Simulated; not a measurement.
## KB5H8O12, one structure, two calculations

Cell: a Materials Project structure (computed, not necessarily an observed phase).

```cif
data_KB5H8O12
_symmetry_space_group_name_H-M 'Aea2'
_symmetry_Int_Tables_number 41
_cell_length_a 10.8018
_cell_length_b 10.9092
_cell_length_c 10.1125
_cell_angle_alpha 90.000
_cell_angle_beta 90.000
_cell_angle_gamma 90.000
loop_
_atom_site_label
_atom_site_type_symbol
_atom_site_symmetry_multiplicity
_atom_site_Wyckoff_symbol
_atom_site_fract_x
_atom_site_fract_y
_atom_site_fract_z
K K 4 a 0.5000 0.0000 0.5796
B3 B 4 a 0.5000 0.0000 0.9132
B5 B 8 b 0.6997 0.0913 0.8340
B9 B 8 b 0.7078 0.4315 0.4981
H13 H 8 b 0.4735 0.1249 0.1481
H17 H 8 b 0.4344 0.1379 0.2978
H21 H 8 b 0.6460 0.1662 0.2590
H25 H 8 b 0.7507 0.2968 0.6328
O29 O 8 b 0.5748 0.0803 0.8283
O33 O 8 b 0.5818 0.4243 0.5006
O37 O 8 b 0.7704 0.0158 0.9181
O41 O 8 b 0.7607 0.1735 0.7544
O45 O 8 b 0.7852 0.3606 0.5737
O49 O 8 b 0.5000 0.1576 0.2357
```

One atom of each set is listed; the run and its k-mesh use a cell of 52 atoms with edges of 10.80, 7.44, 7.44 Å.

First run. Level of theory: DFT, PBE, plane waves and PAW, scalar-relativistic, 420 eV cutoff, Γ-centred 2×3×3 k-points, Fermi–Dirac smearing 0.02 eV.

| site | V_zz (10²¹ V/m²) | η |
| --- | --- | --- |
| K | 2.11 | 0.72 |
| B3 | -0.42 | 0.27 |
| B5 | 2.32 | 0.38 |
| B9 | 2.33 | 0.19 |
| H13 | 2.96 | 0.18 |
| H17 | 4.27 | 0.12 |
| H21 | 2.50 | 0.10 |
| H25 | 3.30 | 0.06 |
| O29 | 8.97 | 0.26 |
| O33 | 8.34 | 0.28 |
| O37 | 7.74 | 0.20 |
| O41 | 9.00 | 0.44 |
| O45 | 11.03 | 0.24 |
| O49 | -15.36 | 0.78 |

Second run. The same atoms and settings, except that the functional is r2SCAN and the cutoff is 500 eV.

(1) Given the first result, estimate the second.

Results:

(1) 

```json
{"site": "K", "V_zz": "2.17", "η": "0.73", "change of V_zz": "+0.06"}
{"site": "B3", "V_zz": "-0.43", "η": "0.29", "change of V_zz": "-0.01"}
{"site": "B5", "V_zz": "2.48", "η": "0.37", "change of V_zz": "+0.16"}
{"site": "B9", "V_zz": "2.49", "η": "0.18", "change of V_zz": "+0.16"}
{"site": "H13", "V_zz": "2.86", "η": "0.19", "change of V_zz": "-0.10"}
{"site": "H17", "V_zz": "4.19", "η": "0.12", "change of V_zz": "-0.08"}
{"site": "H21", "V_zz": "2.40", "η": "0.11", "change of V_zz": "-0.10"}
{"site": "H25", "V_zz": "3.20", "η": "0.06", "change of V_zz": "-0.10"}
{"site": "O29", "V_zz": "9.01", "η": "0.26", "change of V_zz": "+0.04"}
{"site": "O33", "V_zz": "8.39", "η": "0.27", "change of V_zz": "+0.05"}
{"site": "O37", "V_zz": "7.75", "η": "0.22", "change of V_zz": "+0.01"}
{"site": "O41", "V_zz": "9.20", "η": "0.42", "change of V_zz": "+0.20"}
{"site": "O45", "V_zz": "11.23", "η": "0.23", "change of V_zz": "+0.20"}
{"site": "O49", "V_zz": "-15.70", "η": "0.78", "change of V_zz": "-0.34"}
```

The largest change of V_zz is on O49, from -15.36 to -15.70. In per cent, |V_zz| changes by +3 on K, +7 on B, -4 to -2 on H, 0 to +2 on O (all sites that start above 0.5).

The lattice is static: at room temperature water may turn and average the couplings of its hydrogen.
For the second run: The largest force is 0.6 eV/Å, so the atoms aren't at the calculated equilibrium and relaxing them would move these values.

Time and hardware: of two timed runs behind this (inputs of 52 atoms), the shorter needed 59 s of wall time and the longer 1.9 min, on one thread of Intel Xeon 6975P-C (Granite Rapids). Launch command: `dft run input.yaml --threads 1 --pin off --max-ram 2560MiB --backend cpu --events-out ev --progress --plain --runs-dir out`. The hosts were shared with other jobs. The program was a development build.
